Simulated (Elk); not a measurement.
## Pb: equation of state with LDA

Pb:

```
Pb
1.0
     0.00000    3.43900    3.43900
     3.43900    0.00000    3.43900
     3.43900    3.43900    0.00000
Pb
2
Direct
  0.25000 0.25000 0.25000
  0.00000 0.00000 0.00000
```

This isn't the form of Pb at room conditions, which is fcc.

```json
{
 "Program": "Elk 11.2.3 (patched build)",
 "Task": "equation of state",
 "Functional": "LDA",
 "Potentials or basis": "APW+lo converged",
 "rgkmax": "10",
 "k mesh": "7 × 7 × 7",
 "Occupations": "fermi-dirac, width 0.05 eV",
 "Spin": "no spin polarisation",
 "Muffin-tin radii": "Pb 2.64 bohr",
 "gmaxvr": "20",
 "lmaxapw": "10",
 "lmaxo": "8",
 "nrmtscf": "1.5",
 "nxlo": "2",
 "lorbcnd": "yes",
 "nempty": "8",
 "epspot": "1e-06",
 "epsengy": "1e-05",
 "maxscl": "120",
 "tforce": "yes"
}
```

```json
{
  "Equilibrium volume": "39.87 Å³/atom",
  "Bulk modulus": "34 GPa",
  "Pressure derivative of the bulk modulus": "5.0"
}
```

Energy against volume, from the lowest point:
```
volume (Å³/atom)  energy (meV/atom)
          38.232               7.79
          39.045               1.92
          39.859               0.00
          40.672               1.70
          41.486               6.41
          42.299              13.94
          43.112              23.89
```

All runs of the series together: 5.5 min on 2 threads of Arm Neoverse V1, with other jobs on the host.

The run has no spin-orbit coupling, so splittings on Pb are missing.
